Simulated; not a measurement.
SrCu2As2:

```
Sr As Cu
1.0
    -2.09277    2.09277    5.41093
     2.09277   -2.09277    5.41093
     2.09277    2.09277   -5.41093
Sr As Cu
1 2 2
Direct
  0.00000 0.00000 0.00000
  0.37027 0.37027 0.00000
  0.62973 0.62973 0.00000
  0.75000 0.25000 0.50000
  0.25000 0.75000 0.50000
```

The cell is a database's computed one.

```yaml
Program: an electronic-structure code
Task: relaxation of cell and atoms
Functional: PBE
Potentials_or_basis: built-in PAW
Cutoff: "420 eV (not typed: the program's choice for these potentials)"
k_mesh: 9 × 9 × 9
Occupations: fermi-dirac, width 0.05 eV
Spin: no spin polarisation
```

At the start: volume 18.96 Å³/atom.

Q: How do energy, volume and symmetry change on relaxing?

A: It ends after 5 steps and the volume is 19.45 Å³/atom (+2.6 %); space group I4/mmm (No. 139, to 0.05 Å).

Step by step:
```csv
step,energy change (eV),largest force (eV/Å),volume (Å³)
1,0.0000,0.1580,94.79
2,-0.0139,0.1095,96.97
3,-0.0158,0.0188,97.24
4,-0.0159,0.0032,97.23
5,-0.0165,0.0033,97.23
```

Final structure:
```
Sr As Cu
1.0
    -2.10224    2.10224    5.50029
     2.10224   -2.10224    5.50029
     2.10224    2.10224   -5.50029
Sr As Cu
1 2 2
Direct
  0.00000 0.00000 0.00000
  0.37097 0.37097 0.00000
  0.62903 0.62903 0.00000
  0.75000 0.25000 0.50000
  0.25000 0.75000 0.50000
```

Caveat: the plane-wave basis is chosen anew once the cell has moved, so the energies of steps on either side of that aren't comparable.

Run time: the PBE cell relaxation behind this (5 atoms in its input) took 14 s on 2 threads of AMD EPYC 9R45 (Zen 5), with a peak memory of 0.61 GiB. The command was `dft run input.yaml --threads 2 --pin off --max-ram 5632MiB --backend cpu --events-out ev --progress --plain --runs-dir out`. The host was shared, so the time is rough. The program was a development build.
